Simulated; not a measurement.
# SnS2 (Berndtite-2T): a single-point run

Aim: the field gradients at the nuclei of SnS2 (Berndtite-2T), from a sound single-point run.

Computed with an electronic-structure code (DFT, PBE, plane-wave PAW, default files, scalar-relativistic, unless a step's input says otherwise).

1 further run of the same task is left out (it didn't finish).

### 1 The system as given

It takes space group P-3m1 (No. 164, trigonal). Conventional cell: a = 1.908 Å, b = 1.908 Å, c = 2.889 Å, α = 90.00°, β = 90.00°, γ = 120.00°. Around Sn (site symmetry -3m) lie 6 S at 1.35 Å. S (site symmetry 3m) is surrounded by 3 Sn at 1.35 Å.

Structure file:

```cif
data_structure
_symmetry_space_group_name_H-M 'P 1'
_symmetry_Int_Tables_number 1
_cell_length_a 1.9077
_cell_length_b 1.9077
_cell_length_c 2.8893
_cell_angle_alpha 90.000
_cell_angle_beta 90.000
_cell_angle_gamma 120.000
_cell_volume 9.11
loop_
_atom_site_label
_atom_site_type_symbol
_atom_site_fract_x
_atom_site_fract_y
_atom_site_fract_z
_atom_site_occupancy
Sn1 Sn 0.00000 0.00000 0.00000 1
S1 S 0.66667 0.33333 0.72900 1
S2 S 0.33333 0.66667 0.27100 1
```

### 2 The run

Contents of input.yaml:

```yaml
crystal:
  lattice:
    - [1.90768308, 0.0, 0.0]
    - [-0.95384154, 1.65210201, 0.0]
    - [0.0, 0.0, 2.88930642]
  atoms:
    - { symbol: Sn, position: [0.0, 0.0, 0.0] }
    - { symbol: S, position: [0.6666666667, 0.3333333333, 0.729] }
    - { symbol: S, position: [0.3333333333, 0.6666666667, 0.271] }
kpoints:
  mp_grid: { grid: [14, 14, 8] }
scf:
  occupations: { method: fermi_dirac, width: 0.02 }
  max_iter: 80
hamiltonian:
  xc: pbe
  pseudopotentials: { kind: paw }
output:
  forces: true
  stress: true
  populations: true
  efg:
    quadrupole_moments_barn: { Sn: -0.132, S: -0.0694 }
    contact_densities: true
```

Run with:

```
$ dft run input.yaml --threads 1 --pin off --max-ram 3072MiB --backend cpu --events-out ev --progress --plain --runs-dir out
```

Output (excerpt; [...] marks lines left out):

```text
Warning: RAYON_NUM_THREADS=1 ignored (pool sized by the plan → 1); use --threads N
Sn: output.efg is read without spin–orbit coupling, which moves field gradients at and beside such atoms by some per cent and up to a factor of two; PAW files take it under magnetization.noncollinear and magnetization.spin_orbit
[...]
Pseudopotentials: kind: paw
Pseudopotential: Sn, paw, valence charge 14, recommended cutoff 420 eV (normal), Sn.paw
Pseudopotential: S, paw, valence charge 6, recommended cutoff 420 eV (normal), S.paw
Functional definition: PBE
[...]
Crystal: 3 atoms, lattice volume = 9.106 Å³
Basis set: ecut = 420 eV, 183 PW (Γ), exchange–correlation on 30×30×40 points (8 copies of the dense FFT grid, shifted against one another)
Bands: 17, of which v1, the nominal top of the filled ones, is band 13 counted from 1 (12 counted from 0)
Symmetry: 12 space group operations
Space group: P-3m1 (ITA 164), of the structure as read, at distance tolerance 2.1e-5 Å
k-points: 168 of 1568
[...]
SCF iter   1: F=—  HF=-8287.120274 eV  |F-HF|=—  |Δ(HF+E_count)|=         —  Δρ=3.71e0  dr2=1.62e3  ethr=1.77e-3  ⟨swp⟩=50.2  Hψ=77668  notcnv=0  defer=43
[...]
SCF iter   9: F=-7542.489621 eV  HF=-7542.489622 eV  |F-HF|=6.62e-8  |Δ(HF+E_count)|=  7.10e-10  Δρ=3.17e-5  dr2=9.05e-8  ethr=3.85e-10  ⟨swp⟩=43.6  Hψ=62474  notcnv=0
WARN: output.efg: the gradients lack the answer of the cores, whose response has no value at site 1 (Sn): the response of its frozen core to the field outside its sphere is undefined for the electron filling at this atom
[...]
SCF converged after 9 iterations
Free energy (F): -7542.489621 eV
[...]
E sigma→0 (E₀):  -7542.489207 eV
Entropy (-TS):   -0.000829 eV (-0.276 meV/atom)
Fermi energy:    76.025178 eV
[...]
--- Forces (eV/Å), atoms counted from 1 ---
  atom   1  Sn    -0.00000000     0.00000000     0.00000000
  atom   2  S      0.00000000     0.00000000  -199.35325108
  atom   3  S     -0.00000000    -0.00000000   199.35325108
[...]
--- Stress (GPa, compression-positive) ---
     8619.141514      -0.000000      -0.000000
       -0.000000    8619.141514      -0.000000
       -0.000000      -0.000000    7319.017728
  P = ⅓ Tr σ = 8185.7669 GPa (81857.669 kbar)
--- PAW observables at the nuclei: V_zz in 10²¹ V/m², potentials from the cell's mean, atoms counted from 1 ---
  atom   1  Sn V_zz =   +17.770115   η = 0.0000   by run symmetry: allowed   C_q = -56.7177 MHz
            electrostatic potential = -8249.721413 V   contact ρ = none
  atom   2  S  V_zz =    +1.703631   η = 0.0000   by run symmetry: allowed   C_q = -2.8588 MHz
            electrostatic potential = -1712.954906 V   contact ρ = 19793.648554 e/Å³
  atom   3  S  V_zz =    +1.703631   η = 0.0000   by run symmetry: allowed   C_q = -2.8588 MHz
            electrostatic potential = -1712.954906 V   contact ρ = 19793.648554 e/Å³
--- Band table (eV; the first three rows and the last of 168) ---
  k-point 0: bands = ["26.5373", "29.1904", "29.1904", "32.0050", "35.4307", "35.4307", "49.1182", "56.1034", "62.9025", "72.2586", "72.2586", "74.6833", "74.6833", "77.7835", "79.3007", "79.3007", "90.0969"]
[...]
--- Löwdin populations: 3 sites ---
  site symbol       q [e]
     0     Sn     12.4281
     1      S      4.8680
     2      S      4.8680
  spilling = 0.147534 (of n_electrons = 26.000000)
```

Wall time 6.9 s (1 thread of Intel Xeon 6975P-C (Granite Rapids), shared host); peak memory 0.43 GiB.

### 3 Checking the result

The program finished normally, with warnings (efg cores unanswered, gradients without spin orbit). It gives a pressure of 8186 GPa and a largest force of 199.4 eV/Å, which is large; a structure far from rest gives such values too, whatever the setting.

Lengths in ångström are taken as bohr, or scaled as if they were, so every distance is 0.53 of its value. The shortest distance in the input is 1.35 Å, between atoms 1 (Sn) and 2 (S).

Fix: give the lengths in the unit that the input reads.

### 4 Second run, to compare

Besides the cure, the input differs in scf.max_iter.

input.yaml: that of step 2 with these lines changed.

```diff
@@ -2,5 +2,5 @@
   lattice:
-    - [1.90768308, 0.0, 0.0]
-    - [-0.95384154, 1.65210201, 0.0]
-    - [0.0, 0.0, 2.88930642]
+    - [3.605, 0.0, 0.0]
+    - [-1.8025, 3.1220215806, 0.0]
+    - [0.0, 0.0, 5.46]
   atoms:
@@ -13,3 +13,2 @@
   occupations: { method: fermi_dirac, width: 0.02 }
-  max_iter: 80
 hamiltonian:
```

Run with:

```
$ dft run input.yaml --threads 1 --pin off --max-ram 3072MiB --backend cpu --events-out ev --progress --plain --runs-dir out
```

The main lines of its log:

```text
[...]
Basis set: ecut = 420 eV, 1171 PW (Γ), exchange–correlation on 50×50×80 points (8 copies of the dense FFT grid, shifted against one another)
[...]
k-points: 168 of 1568
[...]
SCF iter   1: F=—  HF=-7829.236765 eV  |F-HF|=—  |Δ(HF+E_count)|=         —  Δρ=1.27e-3  dr2=7.31e-4  ethr=1.77e-3  ⟨swp⟩=6.4  Hψ=17110  notcnv=0
preconditioner: auto → Resta (q_TF=auto, 2.364 Å⁻¹)  ε∞=3.2  [insulator: Δε(μ)=0.970 eV  Ē_g=16.225 eV  σ=0.020 eV  W_gap=1.00  n_scr=22 (ndim 8)  ℏωp=24.2 eV  f_vac=0.007  D(μ)=0.00/eV (n_scr^D=0)  ε∞_Penn≈3.2]
SCF iter   2: F=—  HF=-7829.235831 eV  |F-HF|=—  |Δ(HF+E_count)|=   9.33e-4  Δρ=7.30e-4  dr2=3.14e-4  ethr=2.81e-6  ⟨swp⟩=2.0  Hψ=6455  notcnv=0
[...]
SCF iter   5: F=—  HF=-7829.236018 eV  |F-HF|=—  |Δ(HF+E_count)|=   1.08e-6  Δρ=2.61e-5  dr2=2.77e-7  ethr=2.38e-8  ⟨swp⟩=2.0  Hψ=4669  notcnv=0
SCF iter   6: F=-7829.236018 eV  HF=-7829.236018 eV  |F-HF|=4.18e-11  |Δ(HF+E_count)|=   1.58e-8  Δρ=3.87e-6  dr2=9.32e-9  ethr=3.85e-10  ⟨swp⟩=6.0  Hψ=13926  notcnv=0
[...]
SCF converged after 6 iterations
Free energy (F): -7829.236018 eV
[...]
E sigma→0 (E₀):  -7829.236018 eV
Fermi energy:    8.859958 eV
[...]
  P = ⅓ Tr σ = 7.5247 GPa (75.247 kbar)
[...]
```

It took 6.8 s on 1 thread of Intel Xeon 6975P-C (Granite Rapids), shared host; peak memory 0.55 GiB.

Like atoms gathered into sites:

| site | atoms | first shell | V_zz (10²¹ V/m²) | η | C_Q (MHz) |
| --- | --- | --- | --- | --- | --- |
| Sn | 1 | 6 S at 2.55 Å | 0.79 | 0.00 | – |
| S | 2, 3 | 3 Sn at 2.55 Å | -3.45 | 0.00 | 5.80 (³³S) |

C_Q = eQV_zz/h, which is 24.18 MHz for Q = 1 b and V_zz = 10²¹ V/m²; η = (V_xx − V_yy)/V_zz. Q values from Pyykkö, Mol. Phys. 116, 1328 (2018). A dash under C_Q marks elements without a common quadrupolar isotope.

| run | ending | energy change | pressure (GPa) | gap (eV) | force (eV/Å) | cycles | time |
| --- | --- | --- | --- | --- | --- | --- | --- |
| first try | converged | +95.58 eV/atom | 8185.8 | 0.00 | 199.35 | 9 | 6.9 s |
| second try | converged | 0 | 7.5 | 0.97 | 0.02 | 6 | 6.8 s |

### 5 Results

| quantity | value |
| --- | --- |
| first try | converged, 9 SCF cycles |
| fault in the input | ångström read as bohr |
| second try | converged, 6 SCF cycles |
| energy (zero set by the potentials) | -7829.2360 eV |
| pressure | 7.52 GPa |
| gap on the mesh | 0.97 eV |
| largest force | 0.021 eV/Å |
| largest V_zz in size | 3.45 × 10²¹ V/m² at S |

Both runs converge, but the first lies +95.58 eV/atom from the second; on mending, the pressure goes from 8185.8 to 7.5 GPa, a gap of 0.97 eV opens on the mesh, the largest force goes from 199.35 to 0.02 eV/Å. Only the second answers the question as it was meant. The largest force in the second run is 0.021 eV/Å, so the atoms are close to their relaxed places.

These are semilocal Kohn-Sham gaps, which aren't the measured quantity. Such gaps usually fall short of the measured ones.
